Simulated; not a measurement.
The system is Ba.

```
Ba
1.0
     0.00000    3.23267    3.23267
     3.23267    0.00000    3.23267
     3.23267    3.23267    0.00000
Ba
1
Direct
  0.00000 0.00000 0.00000
```

This isn't the form of Ba at room conditions, which is bcc.

| Property | Result |
| --- | --- |
| Program | unnamed code |
| Task | relaxation of cell and atoms |
| Functional | LDA |
| Potentials or basis | all-electron LAPW, relativistic spinors |
| Basis error allowed | 0.001 eV/atom |
| k mesh | 5 × 5 × 5 |
| Occupations | fermi-dirac, width 0.05 eV |
| Spin | spin-orbit coupling, no magnetisation |

At the start: volume 67.56 Å³/atom.

**Question.** Where does the relaxation end?

**Answer.** Over 6 steps the energy falls by 78.1 meV/atom and the volume is 54.17 Å³/atom (-19.8 %); space group Fm-3m (No. 225, to 0.05 Å).

Step by step:
```tsv
step	energy change (eV)	largest force (eV/Å)	volume (Å³)
1	0.0000	0.0000	67.56
2	-0.0291	0.0000	64.41
3	-0.0773	0.0000	55.30
4	-0.0781	0.0000	53.88
5	-0.0781	0.0000	54.17
6	-0.0781	0.0000	54.17
```

Final structure:
```cif
data_structure
_symmetry_space_group_name_H-M 'P 1'
_symmetry_Int_Tables_number 1
_cell_length_a 4.2470
_cell_length_b 4.2470
_cell_length_c 4.2470
_cell_angle_alpha 60.000
_cell_angle_beta 60.000
_cell_angle_gamma 60.000
_cell_volume 54.17
loop_
_atom_site_label
_atom_site_type_symbol
_atom_site_fract_x
_atom_site_fract_y
_atom_site_fract_z
_atom_site_occupancy
Ba1 Ba 0.00000 0.00000 0.00000 1
```

Caveat: the k mesh is thin for a metal, which can move the energy by tens of meV per atom; the volume moved by over 15 %.

Timing: the LDA cell relaxation with spin-orbit coupling behind this needed 26 s on one thread of Arm Neoverse V1, with a peak memory of 0.28 GiB. The command was `dft run input.yaml --threads 1 --pin off --max-ram 3072MiB --backend cpu --events-out ev --progress --plain --runs-dir out`. The host was shared, and the program was a development build.
